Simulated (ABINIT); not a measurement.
The system is AlN.

```
CELL_PARAMETERS angstrom
0.00000 2.18399 2.18399
2.18399 0.00000 2.18399
2.18399 2.18399 0.00000
ATOMIC_POSITIONS crystal
Al 0.00000 0.00000 0.00000
N 0.25000 0.25000 0.25000
```

Measurements of this composition are mostly on another form, of space group No. 186.

Program: ABINIT 10.8.3 (patched build). Alike in all runs: no spin polarisation; cell as given; cutoff (eV) 952. Hardware: 4 MPI ranks on Arm Neoverse V1, with other jobs on the host.

**Question.** Order these runs on this cell by their wall time, lowest first.
A. task single point; level PBE-EpsX; potentials or basis SPMS NC PBE v1.0; k mesh 8 × 8 × 8; smearing fixed; most SCF steps 60; thinning of the exchange mesh (fockdownsampling) 2 × 2 × 2; dielectric constant that sets the share 4.54772; mesh quality not flagged
B. task single point; level PBE; potentials or basis PseudoDojo NC SR PBE v0.4.1 standard; k mesh 8 × 8 × 8; smearing fermi-dirac 0.05 eV; mesh quality not flagged
C. task dielectric tensor; level PBE; potentials or basis PseudoDojo NC SR PBE v0.4.1 standard; k mesh 4 × 4 × 4, with 4 shifts; smearing fixed; stop of the response cycle (tolvrs) 1e-08; acoustic sum rule (asr) 1; mesh quality coarse

**Answer.** B (4.2 s), C (23 s), A (400 s).

Caveats: some runs use coarse meshes; the cell is more than 3 GPa from zero pressure, which shifts response properties (some runs).
